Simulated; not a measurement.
# Phonon-limited resistivity of LaGa3Cu (I4mm)

Aim: how strongly do electrons couple to phonons in LaGa3Cu (I4mm), and what resistivity does that give?

Calculated with an electronic-structure code; DFT PBE, scalar-relativistic, plane waves, PAW.

**What experiment says.**

“Crystal Electic Field and Possible Coupling with Phonon in Kondo lattice CeCuGa3” (2021, arxiv:2112.05336) reports for LaCuGa3, by heat capacity (arc-melted, annealed polycrystal): Sommerfeld coefficient γ (from C/T vs T^2 fit over 2-7 K) 4.2 ± 0.3 mJ/(mol K²).

## (1) The starting structure

The structure is tetragonal, space group I4mm (No. 107). The conventional cell has a = 4.284 Å, b = 4.284 Å, c = 10.448 Å, α = 90.00°, β = 90.00°, γ = 90.00°. Nearest to La lie 4 Cu at 3.25 Å and 12 Ga at 3.27 to 3.39 Å. Nearest to Ga lie 6 Ga at 2.54 to 3.03 Å and 2 Cu at 2.58 Å and 4 La at 3.37 to 3.39 Å. Nearest to Ga lie 1 Cu at 2.41 Å and 4 Ga at 2.54 Å and 4 La at 3.27 Å. Nearest to Cu lie 5 Ga at 2.41 to 2.58 Å and 4 La at 3.25 Å. Farther neighbours are not listed.

## (2) Rough relaxation

The start is far from rest, so a relaxation with loose thresholds does the first part.

The input, input.yaml:

```yaml
crystal:
  lattice:
    - [-2.14185, 2.14185, 5.2241]
    - [2.14185, -2.14185, 5.2241]
    - [2.14185, 2.14185, -5.2241]
  atoms:
    - { symbol: La, position: [0.1336, 0.1336, 0.0] }
    - { symbol: Ga, position: [0.8827, 0.3827, 0.5] }
    - { symbol: Ga, position: [0.3827, 0.8827, 0.5] }
    - { symbol: Ga, position: [0.7515, 0.7515, 0.0] }
    - { symbol: Cu, position: [0.5204, 0.5204, 0.0] }
kpoints:
  mp_grid: { grid: [6, 6, 6] }
hamiltonian:
  xc: pbe
scf:
  occupations: { method: gaussian, width: 0.1 }
output:
  forces: true
  stress: true
  eigenvalues: true
relax:
  adjacent_minimum: "off"
  f_tol: 0.05
  max_steps: 80
  cell: { stress_tol: 0.5 }
```

The run is started by

```bash
$ dft run input.yaml --threads 16 --pin off --max-ram 61440MiB --backend cuda --events-out ev --progress --plain --runs-dir out
```

Numbers of over 12 decimals in the logs are rounded to 6 here.

Output:

```text
The last accepted step is kept in <dir> (removed where the run ends without a failure and the disk answers)
Engine: dft, aarch64-unknown-linux-gnu
Pseudopotentials: kind: paw
Pseudopotential: La, paw, valence charge 11, recommended cutoff 420 eV (normal), La.paw
Pseudopotential: Ga, paw, valence charge 13, recommended cutoff 420 eV (normal), Ga.paw
Pseudopotential: Cu, paw, valence charge 19, recommended cutoff 420 eV (normal), Cu.paw
Functional definition: PBE
  parameter kappa = 0.804
  parameter beta = 0.066725
  exchange = pbe_x(kappa = kappa, mu = beta*pi^2/3)
  correlation = pbe_c(beta = beta)
[...]
Crystal: 5 atoms, lattice volume = 95.863 Å³
Basis set: ecut = 420 eV, 1897 PW (Γ), exchange–correlation on 90×90×90 points (8 copies of the dense FFT grid, shifted against one another)
Bands: 42, of which v1, the nominal top of the filled ones, is band 35 counted from 1 (34 counted from 0)
Symmetry: 8 space group operations
Space group: I4mm (ITA 107), of the structure as read, at distance tolerance 4.6e-5 Å
k-points: 30 of 216 (time reversal used)
Non-local potential: La, projectors of the file, l = 0: 3, l = 1: 2, l = 2: 2, l = 3: 3
Non-local potential: Ga, projectors of the file, l = 0: 2, l = 1: 2, l = 2: 3, l = 3: 1
Non-local potential: Cu, projectors of the file, l = 0: 3, l = 1: 2, l = 2: 3, l = 3: 1
PAW form: soft (Blöchl's): semilocal exchange-correlation on the pseudo side does not see the compensation charge
PAW one-centre angular grid: La, 590 points (default); XC on 64 Gauss nodes
PAW one-centre angular grid: Ga, 590 points (default); XC on 64 Gauss nodes
PAW one-centre angular grid: Cu, 590 points (default); XC on 64 Gauss nodes
Initial density: superposition of atomic densities (neutral atoms: chi_scale 0, normalization atom), corrected by the library's trained network
Initial wavefunctions: pseudopotential atomic-orbital guess
[...]
Functional: x = pbe(κ = 0.804, μ = 0.219515), c = pbe(β = 0.066725)
SCF iter   1: F=—  HF=-24226.908540 eV  |F-HF|=—  |Δ(HF+E_count)|=         —  Δρ=1.62e-3  dr2=4.69e-3  ethr=1.77e-3  ⟨swp⟩=5.5  Hψ=4274  notcnv=0
preconditioner: auto → Kerker (q_TF=auto, 2.583 Å⁻¹)  [metal: Δε(μ)=0.047 eV  Ē_g=12.260 eV  σ=0.100 eV  W_gap=0.26  n_scr=32 (ndim 8)  ℏωp=29.1 eV  f_vac=0.000  D(μ)=2.13/eV (n_scr^D=10)]
SCF iter   2: F=—  HF=-24226.908390 eV  |F-HF|=—  |Δ(HF+E_count)|=   1.49e-4  Δρ=1.23e-3  dr2=2.17e-3  ethr=6.80e-6  ⟨swp⟩=2.6  Hψ=2519  notcnv=0
[...]
SCF iter   9: F=-24226.908366 eV  HF=-24226.908366 eV  |F-HF|=1.99e-9  |Δ(HF+E_count)|=   3.69e-8  Δρ=2.88e-6  dr2=7.17e-9  ethr=1.45e-10  ⟨swp⟩=4.2  Hψ=5091  notcnv=0
SCF 1 converged in 9 iterations: F = -24226.908366 eV  dr2 = 7.17e-9
  greatest PAW one-centre occupation: 1.000 electrons in one spin orbital (limit 2), on the Cu atom at site 4 (counted from 0), in its partial waves of l = 0
relax step   1: F+E_penalty+E_count = -24226.90836608 eV  Δ(F+E_penalty+E_count) = +0.000e0 eV  max|allowed force component| = 1.013e0 eV/Å  Δτ_max = 0.0000 Å  P = +1.911 GPa  Ω = 95.863 Å³  (9 SCF iters, dr2 threshold 1.00e-7 eV, accepted)
[...]
Crystal: 5 atoms, lattice volume = 97.896 Å³
Basis set: ecut = 420 eV, 1905 PW (Γ), exchange–correlation on 90×90×90 points (8 copies of the dense FFT grid, shifted against one another)
[...]
iter 1 solved again at ethr=6.93e-5 eV; its pass at ethr=3.10e-3 eV (dr2=4.78e-2 eV) is discarded
SCF iter   1: F=—  HF=-24227.070260 eV  |F-HF|=—  |Δ(HF+E_count)|=         —  Δρ=7.29e-3  dr2=4.80e-2  ethr=6.93e-5  ⟨swp⟩=1.0  Hψ=6051  notcnv=0
preconditioner: auto → Kerker (q_TF=auto, 2.574 Å⁻¹)  [metal: Δε(μ)=0.023 eV  Ē_g=12.250 eV  σ=0.100 eV  W_gap=0.13  n_scr=32 (ndim 8)  ℏωp=28.8 eV  f_vac=0.000  D(μ)=2.61/eV (n_scr^D=14)]
SCF iter   2: F=—  HF=-24227.062852 eV  |F-HF|=—  |Δ(HF+E_count)|=   7.41e-3  Δρ=5.28e-3  dr2=1.84e-2  ethr=6.93e-5  ⟨swp⟩=2.0  Hψ=1501  notcnv=0
[...]
SCF iter   8: F=-24227.057346 eV  HF=-24227.057346 eV  |F-HF|=5.31e-7  |Δ(HF+E_count)|=   1.40e-6  Δρ=2.00e-5  dr2=3.44e-7  ethr=7.25e-10  ⟨swp⟩=5.4  Hψ=7686  notcnv=0
SCF 2 converged in 8 iterations: F = -24227.057346 eV  dr2 = 3.44e-7
relax step   2: F+E_penalty+E_count = -24227.05734563 eV  Δ(F+E_penalty+E_count) = -1.490e-1 eV  max|allowed force component| = 4.029e-1 eV/Å  Δτ_max = 0.0659 Å  P = -0.031 GPa  Ω = 97.896 Å³  energy of the carried Pulay correction = -5.506e-4 eV  (8 SCF iters, dr2 threshold 5.00e-7 eV, accepted)
[...]
relax step   3: F+E_penalty+E_count = -24227.10228756 eV  Δ(F+E_penalty+E_count) = -4.494e-2 eV  max|allowed force component| = 1.539e-1 eV/Å  Δτ_max = 0.0627 Å  P = +0.238 GPa  Ω = 97.431 Å³  energy of the carried Pulay correction = -4.256e-4 eV  (8 SCF iters, dr2 threshold 5.00e-7 eV, accepted)
[...]
relax step   4: F+E_penalty+E_count = -24227.10698438 eV  Δ(F+E_penalty+E_count) = -4.697e-3 eV  max|allowed force component| = 2.589e-2 eV/Å  Δτ_max = 0.0474 Å  P = -0.320 GPa  Ω = 98.136 Å³  energy of the carried Pulay correction = -6.148e-4 eV  (8 SCF iters, dr2 threshold 5.00e-7 eV, accepted)
[...]
relax step   5: F+E_penalty+E_count = -24227.10804256 eV  Δ(F+E_penalty+E_count) = -1.058e-3 eV  max|allowed force component| = 3.306e-2 eV/Å  Δτ_max = 0.0052 Å  P = +0.070 GPa  Ω = 97.678 Å³  energy of the carried Pulay correction = -4.920e-4 eV  (7 SCF iters, dr2 threshold 5.00e-7 eV, accepted)
[...]
relax step   6: F+E_penalty+E_count = -24227.10853305 eV  Δ(F+E_penalty+E_count) = -4.905e-4 eV  max|allowed force component| = 3.317e-2 eV/Å  Δτ_max = 0.0000 Å  P = +0.068 GPa  Ω = 97.678 Å³  stress off target by 8.36e-2 GPa  SCF on the basis re-selected at this cell (its energy is not comparable with the rows above)  (6 SCF iters)
basis re-selected at this cell: Δ(F+E_penalty+E_count) = -4.905e-4 eV, ΔP = -0.002 GPa vs the last step (what re-selecting the basis moved, of the pressure what is left beyond the Pulay correction that the steps carried, after the strain that the cell walked since its last selection, with what the two solves' SCF thresholds leave and, on support functions, any second-order correction that the steps lacked; it is no m [...]
SCF converged after 6 iterations
Free energy (F): -24227.108533 eV
Harris-Foulkes:  -24227.108533 eV  (|F-HF|=1.13e-9)
Internal energy: -24227.095268 eV  (E = F + TS)
E sigma→0 (E₀):  -24227.101901 eV
Entropy (-TS):   -0.013265 eV (-2.653 meV/atom)
Fermi energy:    11.878682 eV
--- Per-component energies (eV) ---
  E_band       = -515.196497
  E_kinetic    = 838.919194
  E_local      = -11446.047751  (includes V_loc(G=0)·N_el)
  E_nonlocal   = 1750.208596
  E_hartree    = 5257.825781
  E_xc         = -438.381849
  E_vxc        = -439.884078  (∫ρ·V_xc dr)
  E_paw        = -13037.034694  (= ΣΔE_a)
  E_vpaw       = -1734.046342  (= ΣTr[D̂ρ^β])
  E_aug_tail   = -0.000029  (compensation charges beyond the density's cutoff)
  E_ewald      = -7152.584517
  E_smearing   = -0.013265  (= −TS)
  E_closure    = 0.000000  (closes the sum)
  Σ components = -24227.108533   (vs F -24227.108533, Δ=0.00e0)
--- Forces (eV/Å), atoms counted from 1 ---
  atom   1  La    -0.00000000     0.00000000    -0.00639232
  atom   2  Ga     0.00000000    -0.00000000    -0.00131237
  atom   3  Ga    -0.00000000    -0.00000000    -0.00131237
  atom   4  Ga     0.00000000    -0.00000000     0.03317271
  atom   5  Cu    -0.00000000     0.00000000    -0.02412022
  max |Σ_I F_I| component: 3.54e-5 eV/Å
--- Stress (GPa, compression-positive) ---
        0.083626      -0.000000      -0.000000
       -0.000000       0.083626       0.000000
       -0.000000       0.000000       0.035342
  P = ⅓ Tr σ = 0.0675 GPa (0.675 kbar)
--- Band table (eV; the first three rows and the last of 30) ---
  k-point 0: bands = [... 31 lower, 10.1846, 10.2712, 10.2712, 11.8029, 13.1030, 13.1030, 13.8892, 13.8954, ... 3 higher]
  k-point 1: bands = [... 31 lower, 9.2092, 10.7838, 11.1677, 11.3867, 12.8094, 13.6040, 13.8007, 13.8436, ... 3 higher]
  k-point 2: bands = [... 31 lower, 8.9596, 10.2478, 10.6082, 10.7959, 13.3165, 13.7794, 13.7800, 13.8693, ... 3 higher]
  k-point 29: bands = [... 31 lower, 10.4047, 10.4047, 12.2684, 13.2662, 13.2774, 13.2774, 13.4167, 13.7322, ... 3 higher]
--- Relaxed structure (5 steps of the walk, 5 accepted, 1 SCFs on fresh bases) ---
  F+E_penalty+E_count = -24227.10853305 eV   max|allowed force component| = 3.317e-2 eV/Å   (the final SCF, on the basis selected at the relaxed cell)
  cell:  # Å, volume = 97.6778 Å³
    - [-2.161188, 2.161188, 5.228184]
    - [2.161188, -2.161188, 5.228184]
    - [2.161188, 2.161188, -5.228184]
  atoms:
    - { symbol: La, position: [0.141206, 0.141206, 3.9126612704974036e-18] }
    - { symbol: Ga, position: [0.892304, 0.392304, 0.5] }
    - { symbol: Ga, position: [0.392304, 0.892304, 0.5] }
    - { symbol: Ga, position: [0.737899, 0.737899, -4.8335667248774456e-18] }
    - { symbol: Cu, position: [0.507187, 0.507187, -5.153663744764031e-18] }
```

Run time: 5.5 s. Hardware: 1 × NVIDIA GB200 with 16 threads of Arm Neoverse V2, shared host; peak memory 1.2 GiB; 11 s of CPU time.

Relaxation path:

| step | energy less that of the first step (eV) | largest force component (eV/Å) | pressure (GPa) | volume (Å³) |
| --- | --- | --- | --- | --- |
| 1 | 0.0000 | 1.0131 | 1.91 | 95.86 |
| 2 | -0.1490 | 0.4029 | -0.03 | 97.90 |
| 3 | -0.1939 | 0.1539 | 0.24 | 97.43 |
| 4 | -0.1986 | 0.0259 | -0.32 | 98.14 |
| 5 | -0.1997 | 0.0331 | 0.07 | 97.68 |
| 6* | -0.2002 | 0.0332 | 0.07 | 97.68 |

Relaxation steps marked * repeat the geometry before them on a plane-wave basis chosen anew for their cell, so energy and pressure can jump there.

The run keeps the 8 symmetry operations that it works with, so distortions that break them were not tested.

| conventional cell, symmetrised | before | after | change |
| --- | --- | --- | --- |
| a (Å) | 4.284 | 4.322 | +0.9 % |
| b (Å) | 4.284 | 4.322 | +0.9 % |
| c (Å) | 10.448 | 10.456 | +0.1 % |
| volume (Å³/atom) | 19.17 | 19.54 | +1.9 % |

The atoms that moved most (Å, as changes of fractional coordinates times the final cell):

| atom | dx | dy | dz | length |
| --- | --- | --- | --- | --- |
| Ga4 | 0.000 | 0.000 | -0.142 | 0.142 |
| Cu5 | 0.000 | 0.000 | -0.138 | 0.138 |
| Ga3 | 0.000 | 0.000 | 0.100 | 0.100 |
| Ga2 | 0.000 | 0.000 | 0.100 | 0.100 |
| La1 | 0.000 | 0.000 | 0.080 | 0.080 |

The relaxed structure:

```xyz
5
Lattice="-2.1612 2.1612 5.2282 2.1612 -2.1612 5.2282 2.1612 2.1612 -5.2282" Properties=species:S:1:pos:R:3 pbc="T T T"
La    0.0000    0.0000    1.4765
Ga    0.0000    2.1612    4.1021
Ga    2.1612    0.0000    4.1021
Ga    0.0000    0.0000    7.7157
Cu    0.0000    0.0000    5.3033
```

Numbers from this step:

- pressure: 0.06753 GPa
- volume per atom: 19.54 Å³/atom
- metallic on mesh: yes
- gap on the k-mesh: 0 eV

The largest force is now 0.033 eV/Å and the largest stress component 0.084 GPa.

## (3) Relaxing cell and atoms

Lattice constant and positions set the bands and the force constants, so the cell is relaxed first.

The input, input.yaml:

```yaml
crystal:
  lattice:
    - [-2.1611884309, 2.1611884309, 5.2281835156]
    - [2.1611884309, -2.1611884309, 5.2281835156]
    - [2.1611884309, 2.1611884309, -5.2281835156]
  atoms:
    - { symbol: La, position: [0.1412057102, 0.1412057102, 0.0] }
    - { symbol: Ga, position: [0.892304454, 0.392304454, 0.5] }
    - { symbol: Ga, position: [0.392304454, 0.892304454, 0.5] }
    - { symbol: Ga, position: [0.7378986899, 0.7378986899, 0.0] }
    - { symbol: Cu, position: [0.5071866919, 0.5071866919, 0.0] }
kpoints:
  mp_grid: { grid: [8, 8, 8] }
hamiltonian:
  xc: pbe
scf:
  occupations: { method: gaussian, width: 0.1 }
output:
  forces: true
  stress: true
  eigenvalues: true
relax:
  adjacent_minimum: "off"
  f_tol: 0.005
  max_steps: 80
  cell: { stress_tol: 0.05 }
```

Output:

```text
[the first part of the log is left out]
  E_ewald      = -7152.257133
  E_smearing   = -0.007158  (= −TS)
  E_closure    = -0.000000  (closes the sum)
  Σ components = -24227.106331   (vs F -24227.106331, Δ=0.00e0)
--- Forces (eV/Å), atoms counted from 1 ---
  atom   1  La    -0.00000000     0.00000000     0.00148689
  atom   2  Ga     0.00000000    -0.00000000    -0.00230463
  atom   3  Ga    -0.00000000     0.00000000    -0.00230463
  atom   4  Ga     0.00000000     0.00000000    -0.00112112
[...]
--- Band table (eV; the first three rows and the last of 59) ---
[...]
--- Relaxed structure (3 steps of the walk, 3 accepted, 1 SCFs on fresh bases) ---
[...]
cell:  # Å, volume = 97.7171 Å³
    - [-2.157485, 2.157485, 5.248255]
    - [2.157485, -2.157485, 5.248255]
    - [2.157485, 2.157485, -5.248255]
  atoms:
    - { symbol: La, position: [0.140807, 0.140807, 0] }
    - { symbol: Ga, position: [0.892153, 0.392153, 0.5] }
    - { symbol: Ga, position: [0.392153, 0.892153, 0.5] }
    - { symbol: Ga, position: [0.738283, 0.738283, 0] }
    - { symbol: Cu, position: [0.507504, 0.507504, 0] }
[key lines of the parts left out:]
P = ⅓ Tr σ = 0.0221 GPa (0.221 kbar)
```

Elapsed: 4 s, on 1 × NVIDIA GB200 with 16 threads; peak memory 1.1 GiB; 10 s of CPU time.

The steps of the relaxation:

| step | energy less that of the first step (eV) | largest force component (eV/Å) | pressure (GPa) | volume (Å³) |
| --- | --- | --- | --- | --- |
| 1 | 0.0000 | 0.0475 | 0.08 | 97.68 |
| 2 | -0.0003 | 0.0237 | 0.03 | 97.73 |
| 3 | -0.0004 | 0.0042 | 0.02 | 97.72 |
| 4 | -0.0004 | 0.0042 | 0.02 | 97.72 |

The log counts 1 steps on a newly chosen plane-wave basis, not all of them marked here; energy and pressure can jump at such steps.

| conventional cell, symmetrised | before | after | change |
| --- | --- | --- | --- |
| a (Å) | 4.322 | 4.315 | -0.2 % |
| b (Å) | 4.322 | 4.315 | -0.2 % |
| c (Å) | 10.456 | 10.497 | +0.4 % |
| volume (Å³/atom) | 19.54 | 19.54 | +0.0 % |

This step gave:

| Quantity | Value |
| --- | --- |
| pressure | 0.02212 GPa |

The largest force is now 0.0042 eV/Å and the largest stress component 0.027 GPa.

## (4) Relaxing tightly for phonons

Phonons are second derivatives about the minimum, so the remaining forces must be small: the thresholds are tightened.

The input, input.yaml:

```yaml
crystal:
  lattice:
    - [-2.1574853061, 2.1574853061, 5.2482549698]
    - [2.1574853061, -2.1574853061, 5.2482549698]
    - [2.1574853061, 2.1574853061, -5.2482549698]
  atoms:
    - { symbol: La, position: [0.1408071708, 0.1408071708, 0.0] }
    - { symbol: Ga, position: [0.8921532561, 0.3921532561, 0.5] }
    - { symbol: Ga, position: [0.3921532561, 0.8921532561, 0.5] }
    - { symbol: Ga, position: [0.7382825844, 0.7382825844, 0.0] }
    - { symbol: Cu, position: [0.5075037326, 0.5075037326, 0.0] }
kpoints:
  mp_grid: { grid: [10, 10, 10] }
hamiltonian:
  xc: pbe
scf:
  occupations: { method: methfessel_paxton, width: 0.2 }
output:
  forces: true
  stress: true
  eigenvalues: true
relax:
  adjacent_minimum: "off"
  f_tol: 0.001
  max_steps: 60
  cell: { stress_tol: 0.01 }
```

Output:

```text
[the first part of the log is left out]
  E_ewald      = -7151.239920
  E_smearing   = -0.001461  (= −TS)
  E_closure    = 0.000000  (closes the sum)
  Σ components = -24227.096978   (vs F -24227.096978, Δ=0.00e0)
--- Forces (eV/Å), atoms counted from 1 ---
  atom   1  La    -0.00000000     0.00000000    -0.00008709
  atom   2  Ga     0.00000000     0.00000000     0.00003763
  atom   3  Ga    -0.00000000     0.00000000     0.00003763
  atom   4  Ga     0.00000000     0.00000000    -0.00026801
[...]
--- Relaxed structure (4 steps of the walk, 4 accepted, 1 SCFs on fresh bases) ---
[...]
cell:  # Å, volume = 97.7201 Å³
    - [-2.159735, 2.159735, 5.237489]
    - [2.159735, -2.159735, 5.237489]
    - [2.159735, 2.159735, -5.237489]
  atoms:
    - { symbol: La, position: [0.141777, 0.141777, 3.5097023358958407e-19] }
    - { symbol: Ga, position: [0.892110, 0.392110, 0.5] }
    - { symbol: Ga, position: [0.392110, 0.892110, 0.5] }
    - { symbol: Ga, position: [0.738027, 0.738027, -6.797506867227349e-19] }
    - { symbol: Cu, position: [0.506876, 0.506876, -6.807974204217709e-19] }
[key lines of the parts left out:]
P = ⅓ Tr σ = 0.0067 GPa (0.067 kbar)
```

It took 5.4 s on 1 × NVIDIA GB200 with 16 threads; peak memory 1.2 GiB; 18 s of CPU time.

Relaxation path:

| step | energy less that of the first step (eV) | largest force component (eV/Å) | pressure (GPa) | volume (Å³) |
| --- | --- | --- | --- | --- |
| 1 | 0.0000 | 0.0336 | 0.00 | 97.72 |
| 2 | -0.0002 | 0.0118 | -0.02 | 97.74 |
| 3 | -0.0003 | 0.0073 | -0.02 | 97.74 |
| 4 | -0.0003 | 0.0003 | 0.01 | 97.72 |
| 5 | -0.0003 | 0.0003 | 0.01 | 97.72 |

The log counts 1 steps on a newly chosen plane-wave basis, not all of them marked here; energy and pressure can jump at such steps.

| conventional cell, symmetrised | before | after | change |
| --- | --- | --- | --- |
| a (Å) | 4.315 | 4.319 | +0.1 % |
| b (Å) | 4.315 | 4.319 | +0.1 % |
| c (Å) | 10.497 | 10.475 | -0.2 % |
| volume (Å³/atom) | 19.54 | 19.54 | +0.0 % |

The atoms that moved most (Å, as changes of fractional coordinates times the final cell):

| atom | dx | dy | dz | length |
| --- | --- | --- | --- | --- |
| La1 | 0.000 | 0.000 | 0.010 | 0.010 |
| Cu5 | 0.000 | 0.000 | -0.007 | 0.007 |

The relaxed structure:

```xyz
5
Lattice="-2.1597 2.1597 5.2375 2.1597 -2.1597 5.2375 2.1597 2.1597 -5.2375" Properties=species:S:1:pos:R:3 pbc="T T T"
La    0.0000    0.0000    1.4851
Ga    0.0000    2.1597    4.1073
Ga    2.1597    0.0000    4.1073
Ga    0.0000    0.0000    7.7308
Cu    0.0000    0.0000    5.3095
```

Numbers from this step:

```
pressure : 0.006747 GPa
```

The largest force is now 2.8e-4 eV/Å and the largest stress component 0.0068 GPa, small enough for phonons.

(Part 1 of 3 ends here.)

[Logs are printed without paths, hosts, clocks, repeated set-up lines and the standing remarks that a program may print on its own settings, such as how far it seeks lower states.]

[Hosts, paths, dates, database ids (printed as entryN), source tags and the programs' standing remarks are cut or masked in the printed files.]
